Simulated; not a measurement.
The system is CaF2.

```
CELL_PARAMETERS angstrom
3.53250 0.00000 0.00000
0.00000 4.16744 0.00000
0.00000 0.00000 5.97778
ATOMIC_POSITIONS crystal
Ca 0.00000 0.85503 0.20191
Ca 0.00000 0.14497 0.70191
F 0.50000 0.91036 0.48008
F 0.00000 0.36682 0.35101
F 0.00000 0.63318 0.85101
F 0.50000 0.08964 0.98008
```

The cell comes from a database or a generator and needn't be the stable form of this composition.

Base run:

* Program: an electronic-structure code
* Functional: PBEsol
* Potentials or basis: all-electron LAPW, scalar-relativistic
* Cutoff: 271 eV (chosen from the basis error)
* Basis error allowed: 0.002 eV/atom
* k mesh: 8 × 7 × 5
* Occupations: fermi-dirac, width 0.05 eV
* Spin: no spin polarisation

Its results: band gap on the k mesh 6.16 eV, indirect (least direct gap 6.54 eV); pressure -3.6 GPa; largest force 0.112 eV/Å.

Problem. The run is repeated on the same cell with these changes: functional from PBEsol to LDA. What comes out?

Solution. Band gap on the k mesh 5.95 eV, indirect (least direct gap 6.33 eV); pressure -7.6 GPa; largest force 0.196 eV/Å.

LDA binds more tightly than PBEsol, so the same cell stands under less pressure.

Wall-clock times with 6 atoms in the input: LDA band structure, 50 s; PBEsol band structure, 55 s. They ran on 4 threads of Intel Xeon at 2.5 GHz (Skylake/Cascade Lake). Each time covers all that its run computed. The hosts were shared with other jobs. The program was a development build.
